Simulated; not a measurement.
Crystal: NiI2.

```
I Ni
1.0
     1.94600    1.12352    6.54467
    -1.94600    1.12352    6.54467
     0.00000   -2.24705    6.54467
I Ni
2 1
Direct
  0.75000 0.75000 0.75000
  0.25000 0.25000 0.25000
  0.00000 0.00000 0.00000
```

| Property | Result |
| --- | --- |
| Program | unnamed code |
| Task | relaxation of cell and atoms |
| Functional | PBEsol |
| Potentials or basis | built-in PAW |
| Cutoff | 420 eV (not typed: the program's choice for these potentials) |
| k mesh | 8 × 8 × 8 |
| Occupations | fermi-dirac, width 0.05 eV |
| Spin | collinear spin, ferromagnetic start |
| Starting moments | [0.0, 0.0, 1.0] μB |

At the start: volume 28.62 Å³/atom.

Task: Where does the relaxation end?

Result: It ends after 7 steps and the volume is 28.38 Å³/atom (-0.8 %); space group R-3m (No. 166, to 0.05 Å); moment 1.90 μB per cell.

Step by step:
```csv
step,energy change (eV),largest force (eV/Å),volume (Å³)
1,0.0000,1.0261,85.85
2,-0.1618,0.3514,85.03
3,-0.1796,0.0590,84.74
4,-0.1808,0.0110,84.66
5,-0.1810,0.0046,84.86
6,-0.1811,0.0004,85.15
7,-0.1809,0.0004,85.15
```

Final structure:
```cif
data_structure
_symmetry_space_group_name_H-M 'P 1'
_symmetry_Int_Tables_number 1
_cell_length_a 6.9586
_cell_length_b 6.9586
_cell_length_c 6.9586
_cell_angle_alpha 32.223
_cell_angle_beta 32.223
_cell_angle_gamma 32.223
_cell_volume 85.15
loop_
_atom_site_label
_atom_site_type_symbol
_atom_site_fract_x
_atom_site_fract_y
_atom_site_fract_z
_atom_site_occupancy
I1 I 0.74166 0.74166 0.74166 1
I2 I 0.25834 0.25834 0.25834 1
Ni1 Ni 0.00000 0.00000 0.00000 1
```

Caveat: the plane-wave basis is chosen anew once the cell has moved, so the energies of steps on either side of that aren't comparable; the PAW data sets come from PBE, with cores solved anew for the run's functional, which leaves a small shift of forces and pressure.

The PBEsol cell relaxation behind this (3 atoms in its input) took 2.5 min (wall time) on 2 threads of Intel Xeon at 2.5 GHz (Skylake/Cascade Lake), with a peak memory of 0.6 GiB. The command was `dft run input.yaml --threads 2 --pin off --max-ram 5632MiB --backend cpu --events-out ev --progress --plain --runs-dir out`. The host was shared, so the time is rough. The program was a development build.
